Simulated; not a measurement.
LuC2:

```
Lu C
1.0
    -1.78296    1.78296    3.02895
     1.78296   -1.78296    3.02895
     1.78296    1.78296   -3.02895
Lu C
1 2
Direct
  0.00000 0.00000 0.00000
  0.39206 0.39206 0.00000
  0.60794 0.60794 0.00000
```

The cell comes from a database or a generator and needn't be the stable form of this composition.

| Quantity | Value |
| --- | --- |
| Program | unnamed code |
| Task | relaxation of cell and atoms |
| Functional | PBEsol |
| Potentials or basis | built-in PAW |
| Cutoff | 420 eV (not typed: the program's choice for these potentials) |
| k mesh | 10 × 10 × 10 |
| Occupations | fermi-dirac, width 0.05 eV |
| Spin | no spin polarisation |

At the start: volume 12.84 Å³/atom.

Task: Where does the relaxation end?

Result: It ends after 8 steps and the volume is 12.31 Å³/atom (-4.1 %); space group I4/mmm (No. 139, to 0.05 Å).

Step by step:
| step | energy change (eV) | largest force (eV/Å) | volume (Å³) |
| --- | --- | --- | --- |
| 1 | 0.0000 | 0.0106 | 38.52 |
| 2 | -0.0159 | 0.1231 | 35.84 |
| 3 | -0.0280 | 0.0211 | 37.02 |
| 4 | -0.0281 | 0.0026 | 37.00 |
| 5 | -0.0282 | 0.0013 | 36.95 |
| 6 | -0.0257 | 0.0024 | 36.95 |
| 7 | -0.0258 | 0.0036 | 36.92 |
| 8 | -0.0257 | 0.0035 | 36.92 |

Final structure:
```
Lu C
1.0
    -1.75435    1.75435    2.99912
     1.75435   -1.75435    2.99912
     1.75435    1.75435   -2.99912
Lu C
1 2
Direct
  0.00000 0.00000 0.00000
  0.39117 0.39117 0.00000
  0.60883 0.60883 0.00000
```

Caveat: the plane-wave basis is chosen anew once the cell has moved, so the energies of steps on either side of that aren't comparable; the pressure holds a Pulay correction of +0.3 GPa for the finite cutoff; the PAW data sets come from PBE, with cores solved anew for the run's functional, which leaves a small shift of forces and pressure.

The PBEsol cell relaxation behind this (3 atoms in its input) needed 25 s (wall time) on 2 threads of Arm Neoverse V2, with a peak memory of 0.39 GiB. The command was `dft run input.yaml --threads 2 --pin off --max-ram 5632MiB --backend cpu --events-out ev --progress --plain --runs-dir out`. The host was shared, and the program was a development build.
